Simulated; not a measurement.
Energy landscape near a WN structure

Computed with DFT PBE, scalar-relativistic, plane waves, PAW.

Cutoff 420 eV; k points 18×18×14 on the computed 2-atom cell (Γ-centred); Gaussian smearing, width 0.10 eV; no spin polarisation.

Reference cell:

```yaml
crystal:
  lattice:
    - [2.89000, 0.00000, 0.00000]
    - [-1.44500, 2.50281, 0.00000]
    - [0.00000, 0.00000, 2.83000]
  atoms:
    - { symbol: W, position: [0.33333, 0.66667, 0.50000] }
    - { symbol: N, position: [0.00000, 0.00000, 0.00000] }
```

Each variant moves atoms of this cell by the vectors given, if any (Å), and then applies a symmetric strain (tensor components, Cartesian axes). The reference cell isn't relaxed at this level. Energies are per atom at zero smearing, counted from the lowest variant. Pressure is positive in compression.

1. strain (xx yy zz yz xz xy, %) 1.61 1.61 7.61 0.00 0.00 0.00
2. strain (xx yy zz yz xz xy, %) -3.55 -3.55 -2.05 0.00 0.00 0.00
3. strain (xx yy zz yz xz xy, %) -6.19 -6.19 2.81 0.00 0.00 0.00
4. strain (xx yy zz yz xz xy, %) 0.46 0.46 6.46 0.00 0.00 0.00
5. strain (xx yy zz yz xz xy, %) 6.11 6.11 -2.90 0.00 0.00 0.00

| result | ΔE (meV/atom) | P (GPa) |
| --- | --- | --- |
| A | 0.0 | -20.54 |
| B | 117.8 | -19.66 |
| C | 130.7 | 51.19 |
| D | 94.5 | 49.29 |
| E | 58.2 | -29.14 |

Q: Which variant gave which result?

A: A is 4, B is 5, C is 3, D is 2, E is 1.

Spin–orbit coupling is left out, which can shift energies with elements as heavy as these. Spin polarisation was left out, and a magnetic state may lie lower.

Cost: 5 timed runs behind this (PBE single point; inputs of 2 atoms) needed 7 to 11 s of wall time each (median 8.7 s), on one thread (processor not recorded). Launch command: `dft run input.yaml --threads 1 --pin off --max-ram 1331MiB --backend cpu --events-out ev --progress --plain --runs-dir out`. The program was a development build.
